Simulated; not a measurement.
Al3Ni5: how the energy converges with the cutoff

Al3Ni5, Cmmm, a = 6.556 Å, b = 7.401 Å, c = 3.725 Å. The structure is a Materials Project entry; whether it is the stable form wasn't checked. The program: PBE, PAW, cutoff varied, Γ-centred 8×8×10 mesh on 8 atoms, Gaussian smearing 0.10 eV; no spin polarisation. Single points at one geometry, the cutoff alone changed; ΔE is the energy at zero smearing over the run at 850 eV (runs within 0.3 meV/atom of it are left out). The runs up to 380 eV lie under the cutoff recommended for these PAW datasets.

| cutoff (eV) | ΔE (meV/atom) |
| --- | --- |
| 150 | 55963.75 |
| 200 | 9521.23 |
| 250 | 1604.34 |
| 300 | 197.62 |
| 350 | 15.09 |
| 380 | 3.49 |
| 420 | 1.71 |
| 460 | 1.11 |
| 520 | 0.51 |
| 600 | ? |

Task: Assume ΔE falls exponentially with the cutoff, fit y = ln ΔE against x, the cutoff in eV, to the other rows, and predict the missing value.

Result: y = 10.932, 9.161, 7.380, 5.286, 2.714, 1.250, 0.536, 0.104, -0.673. Means x = 336.7, y = 4.0767; Σ(Δx)² = 120200, ΣΔxΔy = -4102; the slope is their ratio. y = 15.56 − 0.03412 x, a factor of ten per 67 eV. At 600 eV this gives ΔE = 0.01 meV/atom. The run gave 0.34, a ratio of 0.03. Between neighbouring rows the decay runs from a factor of ten per 45 eV to one per 454 eV, so one exponential is only a rough guide. The fast fall gives way to a slow tail, so a fit to low cutoffs promises convergence too early.

Run times: 12 of the runs behind this (PBE single point; inputs of 8 atoms) needed 14 s to 1.8 min of wall time each (median 39 s), on 2 threads of Intel Xeon at 2.5 GHz (Skylake/Cascade Lake). Launch command: `dft run input.yaml --threads 2 --pin off --max-ram 5120MiB --backend cpu --events-out ev --progress --plain --runs-dir out`. The hosts were shared, so the times are rough. The program was a development build.
